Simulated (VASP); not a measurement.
Runs of VASP 6.6.1 on Ir. The structure is cubic, space group Fm-3m (No. 225). Conventional cell: a = 3.872 Å, b = 3.872 Å, c = 3.872 Å, α = 90.00°, β = 90.00°, γ = 90.00°. Ir (site symmetry m-3m) is surrounded by 12 Ir at 2.74 Å. 

```csv
task,cell,gap on the mesh (eV),pressure (GPa)
single point,"Fm-3m, 14.52 Å³/atom",none,0.0
relaxation of cell and atoms,relaxed,none,0.0
single point,a relaxed cell with its volume scaled by 1.09,none,(a)
single point,a relaxed cell with its volume scaled by 0.97,none,11.5
single point,a relaxed cell with its volume scaled by 0.91,none,42.0
single point,a relaxed cell with its volume scaled by 1.03,none,-9.6
single point,a relaxed cell with its volume scaled by 1.06,none,-17.5
```

Alike in all rows: level PBE; potentials or basis VASP PAW PBE potentials, release 64 (Ir); no spin polarisation; k mesh 18 × 18 × 18; cutoff (eV) 520; smearing gaussian 0.1 eV.

Problem. Estimate the missing entries.

Solution. (a) -24.0.

Caveats: so large a pressure means that the cell lies far from this level's equilibrium, or that cutoff or potentials fall short (some runs); the pressure on the cell as given is tens of GPa (some runs).

A k mesh can miss the band edges, and the runs leave out spin-orbit coupling on Ir.

A gap of «none» marks a metal or a gap under the smearing width.

Wall-clock times: PBE single point (6 runs), 11 to 18 s each; PBE cell relaxation, 43 s. They ran on one MPI rank of Intel Xeon 6975P-C (Granite Rapids). Launch command: `mpirun -np 1 vasp_std > vasp.out`. The times give a sense of scale, and aren't a controlled comparison. The hosts were shared with other jobs.
